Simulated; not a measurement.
**TaRu: a fit and a missing row**

TaRu, Pm-3m, a = 3.174 Å. The structure is a COD entry; whether it is the stable form wasn't checked. The program: PBE, PAW, 420 eV, Γ-centred 14×14×14 mesh on 2 atoms, Gaussian smearing 0.10 eV; no spin polarisation. Symmetry fixes shape and atoms, so the cell is only scaled; pressure is positive in compression.

```
V (Å³/atom) P (GPa)
     15.024    17.68
     15.503     8.15
     15.983     0.00
     16.462        ?
     16.942   -12.87
```

Task: Take V0 = 15.983 Å³/atom, fit the third-order Birch–Murnaghan form to the other rows, and predict the missing pressure.

Result: With the Eulerian strain f = ½[(V0/V)^(2/3) − 1] and y = P/[3f(1 + 2f)^(5/2)], the form is the line y = B0 + 1.5 B0 (B0′ − 4) f. Rows (f, y): 0.02106, 252.4; 0.01027, 251.4; -0.01905, 248.2. Means f = 0.004093, y = 250.67; Σ(Δf)² = 0.0008616, ΣΔfΔy = 0.09103; the slope is their ratio. y = 250.2 + 105.6 f GPa, so B0 = 250.2 GPa and B0′ = 4 + 2 × (105.6)/(3 × 250.2) = 4.28. At V = 16.462, f = -0.00975, y = 249.17 and P = -6.94 GPa. The run gave -6.95 GPa, so the fit is 0.01 GPa too high, a small miss on the scale of the series.

Spin–orbit coupling is left out, which can shift energies with elements as heavy as these.

Wall times with 2 atoms in the input, where recorded: PBE single point (4 runs), 3.5 to 3.8 s each on one thread of Arm Neoverse V1; PBE cell relaxation, 11 s on one thread of Intel Xeon 6975P-C (Granite Rapids). The times give a sense of scale, and aren't a controlled comparison. The hosts were shared with other jobs. The program was a development build.
